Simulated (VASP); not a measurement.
# Zr: relaxation of cell and atoms with PW91

Crystal: Zr.

```
CELL_PARAMETERS angstrom
-1.81000 1.81000 1.81000
1.81000 -1.81000 1.81000
1.81000 1.81000 -1.81000
ATOMIC_POSITIONS crystal
Zr 0.00000 0.00000 0.00000
```

This isn't the form of Zr at room conditions, which is hcp.

```json
{"Program": "VASP 6.6.1", "Task": "relaxation of cell and atoms", "Functional": "PW91", "Potentials or basis": "VASP PAW PBE potentials, release 64 (Zr_sv)", "Cutoff": "600 eV", "k mesh": "10 × 10 × 10", "Occupations": "fermi-dirac, width 0.05 eV", "Spin": "no spin polarisation", "Further INCAR settings": "ALGO = Normal; EDIFF = 1e-06; IBRION = 2; EDIFFG = -0.02; NSW = 60; ISIF = 3"}
```

```json
{"Relaxed volume": "22.66 Å³/atom", "Relaxed cell": "a = 3.088 Å, b = 3.088 Å, c = 3.088 Å, α = 109.47°, β = 109.47°, γ = 109.47°", "Space group after relaxing (to 0.05 Å)": "Im-3m (No. 229)", "Energy gained by relaxing": "12.6 meV/atom", "Ionic steps": "3", "Pressure after relaxing": "0.0 GPa", "Band gap on the k mesh": "none (metal or under the smearing width)"}
```

The path:
```tsv
step	energy change (eV)	largest force (eV/Å)	pressure (GPa)	volume (Å³)
1	0.0000	0.0000	-3.66	23.72
2	-0.0053	0.0000	3.20	21.91
3	-0.0126	0.0000	-0.02	22.66
```

Final structure:
```
Zr
1.0
    -1.78277    1.78277    1.78277
     1.78277   -1.78277    1.78277
     1.78277    1.78277   -1.78277
Zr
1
Direct
  0.00000 0.00000 0.00000
```

Levels at points of the mesh, in eV from the Fermi level:
| k point | band 4 | band 5 | band 6 | band 7 | band 8 | band 9 |
| --- | --- | --- | --- | --- | --- | --- |
| (0.00, 0.00, 0.00) | -25.91 | -5.40 | 1.08 | 1.08 | 1.08 | 3.62 |
| (0.50, 0.00, 0.00) | -25.92 | -2.88 | -0.76 | 1.72 | 3.62 | 4.31 |
| (0.50, 0.50, 0.50) | -26.63 | -2.68 | -2.68 | 5.75 | 5.75 | 5.75 |

Run time: 17 s on 1 thread of Intel(R) Xeon(R) 6975P-C (Granite Rapids), on a shared host, peak memory 0.17 GiB.

Caveat: the PAW data sets were made with another functional, which shifts forces and pressure a little.
